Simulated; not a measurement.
# Ba2NCl: a relaxation

The task is a relaxation on Ba2NCl. The structure is shown as the input types it.

Computed with an electronic-structure code (DFT, PBEsol, PAW with the program's default frozen-core files, scalar-relativistic; relaxation of cell and atoms, unless a step's input says otherwise).

**1. Starting point**

Symmetry: R-3m, No. 166, trigonal system. The conventional cell has a = 4.132 Å, b = 4.132 Å, c = 22.944 Å, α = 90.00°, β = 90.00°, γ = 120.00°. Ba (site symmetry 3m) is surrounded by 3 N at 2.81 Å and 3 Cl at 3.34 Å. N (site symmetry -3m) is surrounded by 6 Ba at 2.81 Å. Around Cl (site symmetry -3m) lie 6 Ba at 3.34 Å.

Structure file:

```xyz
4
Lattice="2.0661 1.1929 7.6479 -2.0661 1.1929 7.6479 0.0000 -2.3858 7.6479" Properties=species:S:1:pos:R:3 pbc="T T T"
Ba    0.0000    0.0000    5.3105
Ba    0.0000    0.0000   17.6333
N     0.0000    0.0000   11.4719
Cl    0.0000    0.0000    0.0000
```

**2. Running it**

The input, input.yaml:

```yaml
crystal:
  lattice:
    - [2.0661315993, 1.19288163504, 7.64794148]
    - [-2.0661315993, 1.19288163504, 7.64794148]
    - [0.0, -2.38576327007, 7.64794148]
  atoms:
    - { symbol: Ba, position: [0.23145582, 0.23145582, 0.23145582] }
    - { symbol: Ba, position: [0.76854418, 0.76854418, 0.76854418] }
    - { symbol: "N", position: [0.5, 0.5, 0.5] }
    - { symbol: Cl, position: [0.0, 0.0, 0.0] }
kpoints:
  mp_grid: { grid: [6, 6, 6] }
scf:
  occupations: { method: fixed }
  max_iter: 50
hamiltonian:
  xc: pbesol
  pseudopotentials: { kind: paw }
relax:
  f_tol: 0.002
  max_steps: 80
  cell: {}
output:
  forces: true
  stress: true
basis:
  ecutwfc: "120 eV"
```

Command:

```sh
dft run input.yaml --threads 2 --pin off --max-ram 6144MiB --backend cpu --events-out ev --progress --plain --runs-dir out
```

Q: Will this input give a usable result? If not, why, and what should change?

This run ends as converged, with warnings (cutoff below recommended, metallic iterate). Its log warns: «basis.ecutwfc = 120 eV is below the records' recommended 420 eV ...»

In the input, basis.ecutwfc is 120 eV. The basis cutoff is far too low: the plane waves can't represent the orbitals near the cores. The potentials' recommended cutoff is 420 eV.

Run again and compare: delete basis.ecutwfc (the default then holds).

Cost: of two timed runs behind this (inputs of 4 atoms), the shorter took 4.7 s of wall time and the longer 22 s, on 2 threads of AMD EPYC 9R45 (Zen 5). For example: PBEsol relaxation, 22 s. The hosts were shared with other jobs. The program was a development build.
